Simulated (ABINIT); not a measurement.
# ZrS2 (P-3m1) in ABINIT: further runs

One crystal, ZrS2, is run at these levels: LDA, PBE; tasks: single point.

Everything below comes from runs of ABINIT 10.8.3 (patched build). Logs are shortened: lines on timing, memory, paths and dates and some standing lists are left out, and cuts for length are marked. The log counts tension as positive stress, the text compression.

**Experimental background.**

“Stress-Tuned Optical Transitions in Layered 1T-MX2 (M= Hf, Zr, Sn; X= S, Se) Crystals”, 2022, arxiv:2210.12074 quotes, for a bulk crystal of ZrS2: band gap 1.68 eV (indirect).

How close the calculation comes is told below.

**1. The crystal as given**

Symmetry: P-3m1, No. 164, trigonal system. Conventional cell: a = 3.691 Å, b = 3.691 Å, c = 6.041 Å, α = 90.00°, β = 90.00°, γ = 120.00°. Zr (site symmetry -3m) is surrounded by 6 S at 2.57 Å. Around S (site symmetry 3m) lie 3 Zr at 2.57 Å.

The cell is a database's computed one.

**2. Single point, LDA**

run.abi

```
# Pseudopotentials
pp_dirpath "./"
pseudos "Zr.LDA_PW-JTH.xml, S.LDA_PW-JTH.xml"

# Structure
acell 3*1.0 Angstrom
rprim
     3.6913825498     0.0000000000     0.0000000000
    -1.8456912749     3.1968310632     0.0000000000
     0.0000000000     0.0000000000     6.0410770100
ntypat 2
znucl 40 16
natom 3
typat 1 2 2
xred
     0.0000000000     0.0000000000     0.0000000000
     0.3333333333     0.6666666667     0.2379099700
     0.6666666667     0.3333333333     0.7620900300

# Plane-wave basis
ecut 544.227725 eV
pawecutdg 40.0

# k points
kptopt 1
ngkpt 6 6 4
nshiftk 1
shiftk 0.0 0.0 0.0

# Exchange and correlation
ixc 7

# Bands and occupations
nband 16
occopt 3
tsmear 0.05 eV

# SCF cycle
nstep 100
tolvrs 1.0e-9

# Output
iomode 3
prtwf 0
prtden 0
prteig 0
prtebands 0
enunit 1
```

Potentials or basis: JTH PAW LDA v2.0.

Started as:

```console
$ abinit run.abi > log 2>&1
```

run.abo:

```text
.Version 10.8.3 of ABINIT
 Symmetries : space group P-3 m 1 (#164); Bravais hP (primitive hexag.)
================================================================================
 Values of the parameters that define the memory need of the present run
     intxc =       0    ionmov =       0      iscf =      17    lmnmax =      18
     lnmax =       6     mgfft =      48  mpssoang =       3    mqgrid =    3251
     natom =       3  nloc_mem =       2    nspden =       1   nspinor =       1
    nsppol =       1      nsym =      12    n1xccc =       1    ntypat =       2
    occopt =       3   xclevel =       1
       mpw =        2066          nfft =       43200          nkpt =          24
 PAW method is used; the additional fine FFT grid is defined by:
   mgfftf=        72    nfftf =    115200
================================================================================
================================================================================

--------------------------------------------------------------------------------
------------- Echo of variables that govern the present computation ------------
--------------------------------------------------------------------------------
 -outvars: echo values of preprocessed input variables --------
            acell      1.8897261259E+00  1.8897261259E+00  1.8897261259E+00 Bohr
              amu      9.12240000E+01  3.20660000E+01
             ecut      2.00000000E+01 Hartree
           enunit           1
              ixc           7
         kptrlatt        6    0    0      0    6    0      0    0    4
          kptrlen      4.18542123E+01
            natom           3
            nband          16
            ngfft          30      30      48
          ngfftdg          40      40      72
             nkpt          24
            nstep         100
             nsym          12
           ntypat           2
           occopt           3
        pawecutdg      4.00000000E+01 Hartree
           prtden           0
        prtebands           0
           prteig           0
            prtwf           0
            rprim      3.6913825498E+00  0.0000000000E+00  0.0000000000E+00
                      -1.8456912749E+00  3.1968310632E+00  0.0000000000E+00
                       0.0000000000E+00  0.0000000000E+00  6.0410770100E+00
          spgroup         164
           tolvrs      1.00000000E-09
           tsmear      1.83746611E-03 Hartree
            typat      1  2  2
           useylm           1
           xangst      0.0000000000E+00  0.0000000000E+00  0.0000000000E+00
                      -3.8164015073E-16  2.1312207088E+00  1.4372324502E+00
                       1.8456912749E+00  1.0656103544E+00  4.6038445598E+00
            xcart      0.0000000000E+00  0.0000000000E+00  0.0000000000E+00
                      -7.2119536352E-16  4.0274234535E+00  2.7159757102E+00
                       3.4878510225E+00  2.0137117267E+00  8.7000053442E+00
             xred      0.0000000000E+00  0.0000000000E+00  0.0000000000E+00
                       3.3333333333E-01  6.6666666667E-01  2.3790997000E-01
                       6.6666666667E-01  3.3333333333E-01  7.6209003000E-01
            znucl       40.00000   16.00000

================================================================================

 chkinp: Checking input parameters for consistency.

================================================================================
== DATASET  1 ==================================================================

--- !DatasetInfo
iteration_state: {dtset: 1, }
dimensions: {natom: 3, nkpt: 24, mband: 16, nsppol: 1, nspinor: 1, nspden: 1, mpw: 2066, }
cutoff_energies: {ecut:  20.0, pawecutdg:  40.0, }
electrons: {nelect:   2.40000000E+01, charge:   0.00000000E+00, occopt:   3.00000000E+00, tsmear:   1.83746611E-03, }
meta: {optdriver: 0, ionmov: 0, optcell: 0, iscf: 17, paral_kgb: 0, }
...

 Exchange-correlation functional for the present dataset will be:
  LDA: Perdew-Wang 92 LSD fit to Ceperley-Alder data - ixc=7
  J.P.Perdew and Y.Wang, PRB 45, 13244 (1992)

 Real(R)+Recip(G) space primitive vectors, cartesian coordinates (Bohr,Bohr^-1):
 R(1)=  6.9757020  0.0000000  0.0000000  G(1)=  0.1433547  0.0827659  0.0000000
 R(2)= -3.4878510  6.0411352  0.0000000  G(2)=  0.0000000  0.1655318  0.0000000
 R(3)=  0.0000000  0.0000000 11.4159811  G(3)=  0.0000000  0.0000000  0.0875965
 Unit cell volume ucvol=  4.8108267E+02 bohr^3
 Angles (23,13,12)=  9.00000000E+01  9.00000000E+01  1.20000000E+02 degrees

 Coarse grid specifications (used for wave-functions):

 getcut: wavevector=  0.0000  0.0000  0.0000  ngfft=  30  30  48
         ecut(hartree)=     20.000   => boxcut(ratio)=   2.08856

 Fine grid specifications (used for densities):

 getcut: wavevector=  0.0000  0.0000  0.0000  ngfft=  40  40  72
         ecut(hartree)=     40.000   => boxcut(ratio)=   2.01408

[... 52 lines left out ...]
lattice_vectors:
- [  6.9757020,   0.0000000,   0.0000000, ]
- [ -3.4878510,   6.0411352,   0.0000000, ]
- [  0.0000000,   0.0000000,  11.4159811, ]
lattice_lengths: [   6.97570,    6.97570,   11.41598, ]
lattice_angles: [ 90.000,  90.000, 120.000, ] # degrees, (23, 13, 12)
lattice_volume:   4.8108267E+02
convergence: {deltae: -1.756E-11, res2:  1.535E-10, residm:  9.692E-05, diffor: null, }
etotal    :  -6.85862814E+01
entropy   :   0.00000000E+00
fermie    :   2.01898078E-01
cartesian_stress_tensor: # hartree/bohr^3
- [  1.73927177E-04,   0.00000000E+00,   0.00000000E+00, ]
- [  0.00000000E+00,   1.73927177E-04,   0.00000000E+00, ]
- [  0.00000000E+00,   0.00000000E+00,   1.21867560E-04, ]
pressure_GPa:  -4.6066E+00
xred      :
- [  0.0000E+00,   0.0000E+00,   0.0000E+00, Zr]
- [  3.3333E-01,   6.6667E-01,   2.3791E-01,  S]
- [  6.6667E-01,   3.3333E-01,   7.6209E-01,  S]
cartesian_forces: # hartree/bohr
- [ -0.00000000E+00,  -0.00000000E+00,  -5.78241159E-19, ]
- [  3.86003474E-29,   6.68577629E-29,  -6.17323621E-03, ]
- [ -3.86003474E-29,  -6.68577629E-29,   6.17323621E-03, ]
force_length_stats: {min:   5.78241159E-19, max:   6.17323621E-03, mean:   4.11549081E-03, }
...

 Integrated electronic density in atomic spheres:
 ------------------------------------------------
 Atom  Sphere_radius  Integrated_density
    1        2.22030          8.92166661
    2        1.90380          3.57943834
    3        1.90380          3.57943834

================================================================================

 ----iterations are completed or convergence reached----

 Mean square residual over all n,k,spin=   65.954E-08; max=  96.918E-06
 reduced coordinates (array xred) for    3 atoms
       0.000000000000      0.000000000000      0.000000000000
       0.333333333333      0.666666666667      0.237909970000
       0.666666666667      0.333333333333      0.762090030000
 rms dE/dt=  3.3222E-02; max dE/dt=  7.0474E-02; dE/dt below (all hartree)
    1       0.000000000000      0.000000000000      0.000000000000
    2      -0.000000000000     -0.000000000000      0.070473547597
    3       0.000000000000      0.000000000000     -0.070473547597

 cartesian coordinates (angstrom) at end:
    1      0.00000000000000     0.00000000000000     0.00000000000000
    2     -0.00000000000000     2.13122070880000     1.43723245021679
    3      1.84569127490000     1.06561035440000     4.60384455978321

 cartesian forces (hartree/bohr) at end:
    1     -0.00000000000000    -0.00000000000000    -0.00000000000000
    2      0.00000000000000     0.00000000000000    -0.00617323620816
    3     -0.00000000000000    -0.00000000000000     0.00617323620816
 frms,max,avg= 2.9100915E-03 6.1732362E-03   0.000E+00  0.000E+00  0.000E+00 h/b

 cartesian forces (eV/Angstrom) at end:
    1     -0.00000000000000    -0.00000000000000    -0.00000000000000
    2      0.00000000000000     0.00000000000000    -0.31744056905875
    3     -0.00000000000000    -0.00000000000000     0.31744056905875
 frms,max,avg= 1.4964292E-01 3.1744057E-01   0.000E+00  0.000E+00  0.000E+00 e/A
 length scales=  1.889726125908  1.889726125908  1.889726125908 bohr
              =  1.000000000000  1.000000000000  1.000000000000 angstroms
 Fermi (or HOMO) energy (eV) =   5.49393   Average Vxc (eV)=  -9.83256
 Eigenvalues (   eV  ) for nkpt=  24  k points:
 kpt#   1, nband= 16, wtk=  0.00694, kpt=  0.0000  0.0000  0.0000 (reduced coord)
 -43.82832  -21.93585  -21.79238  -21.79238   -7.51223   -6.08635    0.76651    2.26250
   2.26250    4.96509    4.96509    4.99447    6.52217    6.52217    7.34428   10.00422
 prteigrs : prtvol=0 or 1, do not print more k-points.

--- !EnergyTerms
iteration_state     : {dtset: 1, }
comment             : Components of total free energy in Hartree
kinetic             :  2.07824894362332E+01
hartree             :  1.83759796403507E+01
xc                  : -1.39899368030425E+01
Ewald energy        : -4.66085508304318E+01
psp_core            :  1.05269058607012E+00
local_psp           : -6.32134285195782E+01
PAW spherical_terms :  1.50144708976313E+01
internal            : -6.85862855927671E+01
'-kT*entropy'       : -2.48658548227251E-07
total_energy        : -6.85862858414257E+01
total_energy_eV     : -1.86632791520829E+03
...

--- !EnergyTermsDC
iteration_state     : {dtset: 1, }
comment             : '"Double-counting" decomposition of free energy'
band_energy         : -7.79022439250608E+00
Ewald energy        : -4.66085508304318E+01
psp_core            :  1.05269058607012E+00
xc_dc               : -1.72487408224895E+01
PAW spherical_terms :  2.00854431105933E+00
internal            : -6.85862811482979E+01
'-kT*entropy'       : -2.48658548227251E-07
total_energy_dc     : -6.85862813969565E+01
total_energy_dc_eV  : -1.86632779426812E+03
...

--- !EnergyTermsWithPAWCore
iteration_state     : {dtset: 1, }
comment             : 'Components of total free energy, including PAW core contributions'
Total energy        : -4.39107298014143E+03
Total energy DC     : -4.39107297569696E+03
Total energy (eV)   : -1.19487182896919E+05
Total energy DC (eV): -1.19487182775979E+05
...

 Cartesian components of stress tensor (hartree/bohr^3)
  sigma(1 1)=  1.73927177E-04  sigma(3 2)=  0.00000000E+00
  sigma(2 2)=  1.73927177E-04  sigma(3 1)=  0.00000000E+00
  sigma(3 3)=  1.21867560E-04  sigma(2 1)=  0.00000000E+00

-Cartesian components of stress tensor (GPa)         [Pressure= -4.6066E+00 GPa]
- sigma(1 1)=  5.11711420E+00  sigma(3 2)=  0.00000000E+00
- sigma(2 2)=  5.11711420E+00  sigma(3 1)=  0.00000000E+00
- sigma(3 3)=  3.58546740E+00  sigma(2 1)=  0.00000000E+00

== END DATASET(S) ==============================================================
================================================================================

 -outvars: echo values of variables after computation  --------
            acell      1.8897261259E+00  1.8897261259E+00  1.8897261259E+00 Bohr
           etotal     -6.8586281397E+01
            fcart     -0.0000000000E+00 -0.0000000000E+00 -5.7824115866E-19
                       3.8600347402E-29  6.6857762891E-29 -6.1732362082E-03
                      -3.8600347402E-29 -6.6857762891E-29  6.1732362082E-03
            rprim      3.6913825498E+00  0.0000000000E+00  0.0000000000E+00
                      -1.8456912749E+00  3.1968310632E+00  0.0000000000E+00
                       0.0000000000E+00  0.0000000000E+00  6.0410770100E+00
           strten      1.7392717658E-04  1.7392717660E-04  1.2186755978E-04
                       0.0000000000E+00  0.0000000000E+00  0.0000000000E+00
           xangst      0.0000000000E+00  0.0000000000E+00  0.0000000000E+00
                      -3.8164015073E-16  2.1312207088E+00  1.4372324502E+00
                       1.8456912749E+00  1.0656103544E+00  4.6038445598E+00
             xred      0.0000000000E+00  0.0000000000E+00  0.0000000000E+00
                       3.3333333333E-01  6.6666666667E-01  2.3790997000E-01
                       6.6666666667E-01  3.3333333333E-01  7.6209003000E-01
 Calculation completed.
```

Wall time 21 s (1 thread of Intel Xeon Platinum 8488C (Sapphire Rapids), shared host); peak memory 0.11 GiB.

Results:

```
Free energy                                           : -1866.3278 eV
Pressure                                              : -4.6 GPa
Largest force                                         : 0.317 eV/Å
Band gap on the k mesh                                : 0.95 eV, indirect (least direct gap 1.53 eV)
Valence electrons inside the program's atomic spheres : Zr 8.92; S 3.58
```

Forces on the atoms (eV/Å):
```
Zr   0.000  0.000  0.000
S    0.000  0.000 -0.317
S    0.000  0.000  0.317
```

Stress tensor (GPa, compression positive):
```
-5.12  0.00  0.00
 0.00 -5.12  0.00
 0.00  0.00 -3.59
```

(Part 1 of 2 ends here.)
